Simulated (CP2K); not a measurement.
Nb2CS2 in CP2K: convergence with k mesh

Input of the first run (k mesh 3 × 3 × 3); the others differ in this setting and in those tied to it:

The input nb2cs2_converge.inp:

```
&GLOBAL
  PROJECT nb2cs2_converge
  RUN_TYPE ENERGY_FORCE
  PRINT_LEVEL LOW
&END GLOBAL
&FORCE_EVAL
  METHOD QS
  STRESS_TENSOR ANALYTICAL
  &DFT
    BASIS_SET_FILE_NAME BASIS_MOLOPT_UZH
    POTENTIAL_FILE_NAME POTENTIAL_UZH
    &MGRID
      CUTOFF 450
      REL_CUTOFF 60
      NGRIDS 4
    &END MGRID
    &QS
      METHOD GPW
      EPS_DEFAULT 1.0E-9
    &END QS
    &KPOINTS
      SCHEME MONKHORST-PACK 3 3 3
      GAMMA_CENTERED T
      SYMMETRY T
      SYMMETRY_BACKEND SPGLIB
    &END KPOINTS
    &SCF
      SCF_GUESS ATOMIC
      EPS_SCF 1.0E-6
      MAX_SCF 100
      ADDED_MOS 22
      CHOLESKY OFF
      EPS_EIGVAL 1.0E-7
      &DIAGONALIZATION ON
        ALGORITHM STANDARD
      &END DIAGONALIZATION
      &MIXING ON
        METHOD BROYDEN_MIXING
        ALPHA 0.4
        BETA 1.5
        NBUFFER 8
      &END MIXING
      &SMEAR ON
        METHOD FERMI_DIRAC
        ELECTRONIC_TEMPERATURE [K] 580.226
      &END SMEAR
    &END SCF
    &XC
      &XC_FUNCTIONAL
        &GGA_X_PBE_SOL
        &END GGA_X_PBE_SOL
        &GGA_C_PBE_SOL
        &END GGA_C_PBE_SOL
      &END XC_FUNCTIONAL
    &END XC
    &PRINT
      &KPOINTS ON
      &END KPOINTS
      &MULLIKEN ON
      &END MULLIKEN
      &MO ON
        ENERGIES T
        OCCUPATION_NUMBERS T
        &EACH
          QS_SCF 0
        &END EACH
        ADD_LAST NUMERIC
      &END MO
    &END PRINT
  &END DFT
  &SUBSYS
    &CELL
      ABC 8.6962536825 8.6962536825 8.6962536825
      ALPHA_BETA_GAMMA 21.7004116594 21.7004116594 21.7004116592
      PERIODIC XYZ
    &END CELL
    &COORD
      SCALED
      Nb  0.5813880000 0.6687170000 0.6264790000
      Nb  0.3741210000 0.3857850000 0.3549970000
      S   0.7529340000 0.7449810000 0.8010950000
      S   0.2409530000 0.1992860000 0.2381190000
      C   0.0232000000 -0.0172110000 -0.0005060000
    &END COORD
    &KIND Nb
      BASIS_SET TZVP-MOLOPT-PBE-GTH-q13
      POTENTIAL GTH-PBE-q13
    &END KIND
    &KIND S
      BASIS_SET TZVP-MOLOPT-PBE-GTH-q6
      POTENTIAL GTH-PBE-q6
    &END KIND
    &KIND C
      BASIS_SET TZVP-MOLOPT-PBE-GTH-q4
      POTENTIAL GTH-PBE-q4
    &END KIND
    &PRINT
      &ATOMIC_COORDINATES ON
      &END ATOMIC_COORDINATES
      &CELL ON
      &END CELL
      &SYMMETRY ON
      &END SYMMETRY
    &END PRINT
  &END SUBSYS
  &PRINT
    &FORCES ON
    &END FORCES
    &STRESS_TENSOR ON
    &END STRESS_TENSOR
  &END PRINT
&END FORCE_EVAL
```

Potentials or basis: POTENTIAL_UZH Nb GTH-PBE-q13, S GTH-PBE-q6, C GTH-PBE-q4; TZVP-MOLOPT-PBE-GTH basis.

Run with:

```sh
$ OMP_NUM_THREADS=1 cp2k.psmp -i nb2cs2_converge.inp -o nb2cs2_converge.out
```

The cell isn't the ideal one: atoms moved at random, drawn with an rms of 0.15 Å.

Hardware: 1 thread of Arm Neoverse V2 (shared host).

| k mesh | energy less the tightest run, at zero smearing (meV/atom) | pressure (GPa) | largest force (eV/Å) | gap on the mesh (eV) | SCF cycles | CPU time (s) | peak memory (GiB) |
| --- | --- | --- | --- | --- | --- | --- | --- |
| 3 × 3 × 3 | 36.84 | 19.15 | 6.136 | 0.295 | 17 | 210 | 1.5 |
| 4 × 4 × 4 | 12.93 | 18.39 | 5.540 | 0.131 | 17 | 220 | 1.5 |
| 5 × 5 × 5 | -5.14 | 18.17 | 5.707 | 0.000 | 17 | 230 | 1.5 |
| 7 × 7 × 7 | -0.09 | 18.39 | 5.896 | 0.000 | 17 | 270 | 1.6 |
| 8 × 8 × 8 | -0.06 | 18.38 | 5.861 | 0.000 | 17 | 310 | 1.6 |
| 9 × 9 × 9 | 0.43 | 18.44 | 5.882 | 0.000 | 17 | 370 | 1.7 |
| 12 × 12 × 12 | 0.00 | 18.42 | 5.894 | 0.000 | 17 | 590 | 2.2 |

Against the tightest run, the energy stays within 1 meV/atom from 7 × 7 × 7 on; the pressure stays within 0.1 GPa from 7 × 7 × 7 on; the gap on the mesh stays within 0.01 eV from 5 × 5 × 5 on. Not settled before the last step: the largest force (to 0.005 eV/Å). Meshes of other sizes hit other points, so gaps and Fermi surfaces needn't settle smoothly. The tightest run that finished is the yardstick and may itself not be fully converged.

Caveat, for the tightest run too: the potentials were made for another functional, which shifts forces and pressure; the basis of atomic orbitals isn't converged, which shifts pressures, moduli and gaps.
